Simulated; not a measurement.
An input for the program (NbRu):

Contents of run.py:

```python
import json

import ase.io
import numpy as np
from ase.calculators.calculator import CalculationFailed, Calculator
from ase.stress import full_3x3_to_voigt_6_stress
from ase.units import GPa

import dft as az

class DftCalculator(Calculator):
    implemented_properties = ["energy", "free_energy", "forces", "stress", "magmom"]

    def calculate(self, atoms, properties, system_changes):
        super().calculate(atoms, properties, system_changes)
        structure = atoms.copy()
        structure.set_constraint()
        structure.set_momenta(None)
        structure.set_masses(None)
        outcome = (
            az.Crystal.from_ase(structure)
            .calculation()
            .basis(xc_grid=2)
            .kpoints(9, 9, 8)
            .functional("pbe", dispersion="d3bj")
            .pseudopotentials(kind="paw_fr")
            .scf(tolerance=2e-10)
            .occupations(method="methfessel_paxton", width=0.1)
            .forces()
            .stress()
            .spin("collinear", soc=True)
            .run(threads=2)
        )
        if not outcome.report["converged"]:
            raise CalculationFailed("SCF not converged")
        report = outcome.report
        self.results = {
            "free_energy": report["lagrangian_ev"],
            "energy": report["lagrangian_ev"],
            "forces": np.array(report["forces_ev_ang"]),
            "stress": -GPa * full_3x3_to_voigt_6_stress(report["stress_gpa"]),
            "magmom": report["magnetization_mub"],
        }

np.set_printoptions(precision=5, suppress=True, linewidth=110)
atoms = ase.io.read("NbRu.xyz")
atoms.calc = DftCalculator()
print(f"free energy {atoms.get_potential_energy():.6f} eV")
print("forces (eV/A)", atoms.get_forces(), sep="\n")
print("stress (GPa, Voigt, tension positive)", atoms.get_stress() / GPa, sep="\n")
print(f"moment {atoms.get_magnetic_moment():.4f} muB")
```

Contents of NbRu.xyz:

```xyz
2
Lattice="3.0000000000 0.0000000000 0.0000000000 0.0000000000 3.0000000000 0.0000000000 0.0000000000 0.0000000000 3.3800000000" Properties=species:S:1:pos:R:3 pbc="T T T"
Ru     1.5000000000      1.5000000000      1.6900000000
Nb     0.0000000000      0.0000000000      0.0000000000
```

Potentials or basis: built-in PAW.

Run with:

```bash
$ python run.py
```

Q: Does this run start?

A: The run stopped without a result. It printed:

Output:

```text
Traceback (most recent call last):
  File "run.py", line 50, in <module>
  File "run.py", line 32, in calculate
  [frames inside libraries left out]
dft.errors.InputError: .spin('collinear', soc=True): soc=True belongs to the noncollinear treatment, not to the collinear one; write .spin('noncollinear', soc=True)
```

Cost: the PBE+D3(BJ) single point with spin-orbit coupling behind this (2 atoms in its input) lasted 0.9 s of wall time on 2 threads of Arm Neoverse V1. The host was shared with other jobs. The program was a development build.
